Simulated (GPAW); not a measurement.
Runs of GPAW 26.7.0 on LaS. The structure is cubic, space group Fm-3m (No. 225). Conventional cell: a = 5.854 Å, b = 5.854 Å, c = 5.854 Å, α = 90.00°, β = 90.00°, γ = 90.00°. Around La (site symmetry m-3m) lie 6 S at 2.93 Å. S (site symmetry m-3m) has 6 La at 2.93 Å as nearest neighbours. 

```tsv
task	level	potentials or basis	spin	k mesh	cutoff (eV)	maxiter	band path	band points	spin axis theta (degrees)	spin axis phi (degrees)	mesh quality	gap on the mesh (eV)	pressure (GPa)
band structure	SCAN	GPAW PAW data sets (gpaw-data 1.2.1), pw	SOC, no magnetisation	6 × 6 × 6	800	150	GXWKGLUWLK,UX	60	0	0	not flagged	-	(a)
single point	HSE06	GPAW PAW data sets (gpaw-data 1.2.1), pw	off	3 × 3 × 3	600	60	-	-	-	-	coarse	none	-
one-shot levels on a semilocal density	LDA	the program's PAW data sets (release 1.2.1) made for this functional, pw	off	5 × 5 × 5	600	150	-	-	-	-	coarse	none	-3.7
single point	TB-mBJ	GPAW PAW data sets for LDA (gpaw-data 1.2.1), pw	off	6 × 6 × 6	800	150	-	-	-	-	not flagged	none	-
```

Alike in all rows: cell as given; smearing fermi-dirac 0.05 eV.

Estimate the missing entries.

(a) 1.3.

Caveats: some runs use coarse meshes; one-centre terms of the f shell are cut off; the PAW data sets were made with another functional, which shifts forces and pressure a little (some runs); spin-orbit coupling was added after a scalar SCF, so levels and gaps hold it while energy, forces, pressure and moments don't (some runs); this program's spin-orbit splittings come out too wide for heavy elements (some runs); exact exchange converges slowly with the k mesh, and this mesh is small (some runs); the cutoff is short for stress and forces, so pressures can be off by a GPa or more (some runs); one-shot exact exchange on a metal's smeared states is rough (some runs).

A k mesh can miss the band edges, and rows without SOC leave out spin-orbit coupling on La.

A gap of «none» marks a metal or a gap under the smearing width.

Timing: 4 timed runs behind this (inputs of 2 atoms) took 1.7 to 20 min of wall time each, on one thread of Arm Neoverse V1. Of these: TB-mBJ single point, 1.7 min; SCAN band structure, 5 min; HSE06 single point, 20 min. Each time covers all that its run computed. The hosts were shared, so the times are rough.
